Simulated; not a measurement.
## GaN (P6_3mc), frozen normal mode

Theory: DFT PBE, scalar-relativistic, plane waves, PAW. Cutoff 420 eV, Γ-centred 12×12×6 k-points, Gaussian smearing of 0.05 eV. No spin polarisation. Energies are free energies at this smearing, counted from the undisturbed cell; pressure is positive in compression.

The undisturbed cell (relaxed at this level):

```
Ga N
1.0
     3.21843    0.00000    0.00000
    -1.60921    2.78724    0.00000
     0.00000    0.00000    5.24303
Ga N
2 2
Direct
  0.33333 0.66667 0.99913
  0.66667 0.33333 0.49913
  0.33333 0.66667 0.37587
  0.66667 0.33333 0.87587
```

A zone-centre mode of this cell is frozen in: each atom moves by x times its row below, so x is the largest displacement.
```
atom ux uy uz
 Ga1  0.000  0.000   1.000
 Ga2  0.000  0.000  -1.000
  N3  0.000  0.000   0.090
  N4  0.000  0.000  -0.090
```

| x (Å) | ΔE (meV/cell) | force along the mode (eV/Å) | pressure (GPa) | gap on the mesh (eV) |
| --- | --- | --- | --- | --- |
| -0.2000 | 1053.4 | ? | 5.2 | ? |
| -0.1000 | 262.0 | 5.25 | 1.3 | 1.28 |
| 0.0000 | 0.0 | 0.00 | 0.0 | 1.71 |
| 0.0250 | 16.3 | -1.31 | 0.1 | 1.68 |
| 0.0500 | 65.4 | -2.62 | 0.3 | 1.58 |
| 0.0750 | ? | ? | 0.7 | 1.45 |
| 0.1250 | 409.7 | -6.57 | 2.0 | 1.09 |
| 0.1500 | 590.7 | -7.91 | 2.9 | 0.89 |
| 0.1750 | 805.1 | -9.25 | 3.9 | 0.68 |

By symmetry 0.2000 repeats -0.2000, -0.1500 repeats 0.1500, 0.1000 repeats -0.1000, -0.0500 repeats 0.0500 in energy, with the opposite slope along the path.

Q: Give the withheld values.

A: force along the mode (eV/Å) at x (Å) = -0.2000: 10.61; gap on the mesh (eV) at x (Å) = -0.2000: 0.46; ΔE (meV/cell) at x (Å) = 0.0750: 147.3; force along the mode (eV/Å) at x (Å) = 0.0750: -3.93.

Time and hardware: 9 of the runs behind this (PBE single point; inputs of 4 atoms) took 1.5 to 2.7 s of wall time each (median 1.7 s), on 2 threads of AMD EPYC 9R45 (Zen 5) or Arm Neoverse V2. Launch command: `dft run input.yaml --threads 2 --pin off --max-ram 5120MiB --backend cpu --events-out ev --progress --plain --runs-dir out`. The hosts were shared, and the program was a development build.
